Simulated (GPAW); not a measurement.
**MgTe: single point with PBE**

Crystal: MgTe.

```xyz
4
Lattice="4.5200 0.0000 0.0000 -2.2600 3.9144 0.0000 0.0000 0.0000 7.3300" Properties=species:S:1:pos:R:3 pbc="T T T"
Te    2.2600    1.3048    6.4870
Te    0.0000    2.6096    2.8220
Mg    2.2600    1.3048    3.6650
Mg    0.0000    2.6096    0.0000
```

```yaml
Program: GPAW 26.7.0
Task: single point
Functional: PBE
Potentials_or_basis: GPAW PAW data sets (gpaw-data 1.2.1)
Cutoff: 800 eV
Basis: pw
k_mesh: 7 × 7 × 4
Occupations: fermi-dirac, width 0.05 eV
Spin: no spin polarisation
```

The pressure is 2.4 GPa. The largest force is 0.235 eV/Å. The band gap on the k mesh is 2.57 eV, direct.

Forces in eV/Å, atoms in the order of the input:
```
Te   0.000  0.000 -0.235
Te   0.000  0.000 -0.235
Mg   0.000  0.000  0.234
Mg   0.000  0.000  0.235
```

Stress tensor (GPa, compression positive):
```
2.82 0.00 0.00
0.00 2.82 0.00
0.00 0.00 1.44
```

Levels at points of the mesh, in eV from the valence-band top:
```csv
k point,band 14,band 15,band 16,band 17,band 18,band 19
"(0.00, 0.00, 0.00)",-0.15,-0.15,0.00,2.57,2.92,5.22
"(0.00, 0.00, 0.50)",-0.42,-0.42,-0.42,3.46,3.46,5.47
```

It took 78 s on 1 thread of Intel(R) Xeon(R) Platinum 8259CL CPU @ 2.50GHz (Skylake/Cascade Lake), on a shared host, peak memory 0.33 GiB.

Caveat: spin-orbit coupling is left out, which moves the levels of the heavy elements.
